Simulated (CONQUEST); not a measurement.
BP: single point with PBE

Crystal: BP.

```
P B
1.0
     3.20885    0.00000    0.00000
     0.00000    3.20885    0.00000
     0.00000    0.00000    4.53800
P B
2 2
Direct
  0.49849 0.99955 0.75510
  0.99849 0.49955 0.25510
  0.49720 0.49063 0.49967
  0.99720 0.99063 0.99967
```

The cell isn't the ideal one: atoms moved at random, drawn with an rms of 0.05 Å.

```json
{
  "Program": "CONQUEST 1.3",
  "Task": "single point",
  "Functional": "PBE",
  "Potentials or basis": "PseudoDojo NC PBE, SZ, linear scaling with L range 14 bohr, grid cutoff 120 Ha",
  "Occupations": "none (density matrix without k points)",
  "Spin": "no spin polarisation"
}
```

```yaml
Pressure: 24.1 GPa
Largest_force: 1.022 eV/Å
Mulliken_charges: P +0.37; B -0.37 e
```

Forces on the atoms (eV/Å):
```
P   -0.124 -0.761 -0.671
P   -0.124 -0.761 -0.671
B    0.123  0.756  0.671
B    0.123  0.756  0.671
```

Wall time 57 s on 1 thread of Intel(R) Xeon(R) 6975P-C (Granite Rapids) (shared host), peak memory 0.17 GiB.

Caveat: the atomic basis is small; Mulliken charges move with the basis; the density matrix is cut off at a finite range, which raises the energy and shifts forces and pressure; the basis of atomic orbitals isn't converged, which shifts pressures, moduli and gaps.
